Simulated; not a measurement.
# NaInP₂O₇: field gradients at two levels of theory

Cell: a refined structure from the COD, its atoms then relaxed with PBE in this cell.

Space group P2_1/c (No. 14); a = 7.5003, b = 8.1774, c = 9.8350 Å, β = 112.14°.

| site | Wyckoff | site symmetry | x | y | z |
| --- | --- | --- | --- | --- | --- |
| Na | 4e | 1 | 0.2847 | 0.0167 | 0.2862 |
| In | 4e | 1 | 0.7474 | 0.9974 | 0.2507 |
| P9 | 4e | 1 | 0.6702 | 0.2194 | 0.9547 |
| P13 | 4e | 1 | 0.9236 | 0.7511 | 0.5367 |
| O17 | 4e | 1 | 0.0368 | 0.0880 | 0.3756 |
| O21 | 4e | 1 | 0.8197 | 0.7729 | 0.3708 |
| O25 | 4e | 1 | 0.6200 | 0.1051 | 0.3955 |
| O29 | 4e | 1 | 0.8223 | 0.8759 | 0.0922 |
| O33 | 4e | 1 | 0.5393 | 0.0885 | 0.8588 |
| O37 | 4e | 1 | 0.6982 | 0.2180 | 0.1172 |
| O41 | 4e | 1 | 0.8694 | 0.1676 | 0.9359 |

One atom of each set is listed.

First run. Computed with an electronic-structure code: DFT, PBE, plane waves and PAW, scalar-relativistic, 420 eV cutoff, Γ-centred 3×3×3 k-points, Fermi–Dirac smearing 0.02 eV.

```json
{"site": "Na", "V_zz (10²¹ V/m²)": "-0.85", "η": "0.47"}
{"site": "In", "V_zz (10²¹ V/m²)": "1.08", "η": "0.86"}
{"site": "P9", "V_zz (10²¹ V/m²)": "5.64", "η": "0.13"}
{"site": "P13", "V_zz (10²¹ V/m²)": "5.44", "η": "0.15"}
{"site": "O17", "V_zz (10²¹ V/m²)": "9.36", "η": "0.67"}
{"site": "O21", "V_zz (10²¹ V/m²)": "9.24", "η": "0.52"}
{"site": "O25", "V_zz (10²¹ V/m²)": "8.86", "η": "0.70"}
{"site": "O29", "V_zz (10²¹ V/m²)": "10.97", "η": "0.09"}
{"site": "O33", "V_zz (10²¹ V/m²)": "10.69", "η": "0.23"}
{"site": "O37", "V_zz (10²¹ V/m²)": "9.30", "η": "0.42"}
{"site": "O41", "V_zz (10²¹ V/m²)": "13.27", "η": "0.41"}
```

Second run. The same atoms and settings, except that the functional is r2SCAN and the cutoff is 500 eV.

Q: Given the first result, estimate the second.

A: 

```csv
site,V_zz,η,change of V_zz
Na,-0.90,0.47,-0.05
In,1.07,0.84,-0.01
P9,5.92,0.14,+0.28
P13,5.71,0.14,+0.27
O17,9.49,0.64,+0.13
O21,9.28,0.50,+0.04
O25,8.95,0.69,+0.09
O29,10.95,0.10,-0.02
O33,10.74,0.21,+0.05
O37,9.38,0.38,+0.08
O41,13.45,0.41,+0.18
```

The largest change of V_zz is on P9, from 5.64 to 5.92. In per cent, |V_zz| changes by +5 on Na, -1 on In, +5 on P, 0 to +1 on O (all sites that start above 0.5).

Without spin–orbit coupling (the program notes it for In) the gradients can shift by some per cent, and by up to a factor of two, as the program warns.
For the second run: The largest force is 0.6 eV/Å, so the atoms aren't at the calculated equilibrium and relaxing them would move these values.

Of two timed runs behind this (inputs of 44 atoms), the shorter took 2.4 min of wall time and the longer 7.2 min, on 4 threads of Arm Neoverse N1. Launch command: `dft run input.yaml --threads 4 --pin off --max-ram 8192MiB --backend cpu --events-out ev --progress --plain --runs-dir out`. The hosts were shared, and the program was a development build.
